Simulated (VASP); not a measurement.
Input of a VASP 6.6.1 run:

INCAR

```
SYSTEM = HfTe2
ALGO     = Fast           ! electronic algorithm
EDIFF    = 1E-7           ! SCF threshold, eV
ENCUT    = 520            ! plane-wave cutoff, eV
GGA      = PE             ! functional
ISIF     = 2              ! what is computed and relaxed
ISMEAR   = 0              ! smearing method
LASPH    = .True.         ! aspherical terms in the spheres
LCHARG   = .False.        ! write CHGCAR
LREAL    = .False.        ! projectors in reciprocal space
LWAVE    = .False.        ! write WAVECAR
NBANDS   = 18             ! bands
NELM     = 100            ! most SCF steps
PREC     = Accurate       ! precision mode
SIGMA    = 0.1            ! smearing width, eV
```

The input KPOINTS:

```
k-points
0
Gamma
  15 15 8
  0 0 0
```

The input POSCAR:

```
HfTe2
1.0
    3.9755850450     -0.0000000029      0.0000000000
   -1.9877925200      3.4429576453      0.0000000000
    0.0000000000      0.0000000000      7.2132780457
Hf Te
1 2
Direct
    0.0000000000      0.0000000000      0.0000000000
    0.3333333333      0.6666666667      0.2457914564
    0.6666666667      0.3333333333      0.7542085436
```

Potentials or basis: VASP PAW PBE potentials, release 64 (Hf_pv, Te).

Launch:

```bash
$ cat potpaw_PBE.64/Hf_pv/POTCAR potpaw_PBE.64/Te/POTCAR > POTCAR
$ mpirun -np 1 vasp_std > vasp.out
```

Task: Estimate the band gap on the k mesh.

Result: None (metal or under the smearing width).

Task: Estimate the pressure.

Result: -0.2 GPa.

Task: Predict the largest force.

Result: 0.025 eV/Å.

Forces on the atoms (eV/Å):
```
Hf   0.000  0.000  0.000
Te   0.000  0.000 -0.025
Te   0.000  0.000  0.025
```

Caveat: this functional lacks dispersion, which binds the layers, so the pressure and a relaxed spacing across them are unreliable. Spin-orbit coupling is left out, which matters for the levels of Hf, Te.

The PBE single point behind this (3 atoms in its input) took 6.9 min of wall time on one MPI rank of Intel Xeon Platinum 8375C (Ice Lake). The host was shared with other jobs.
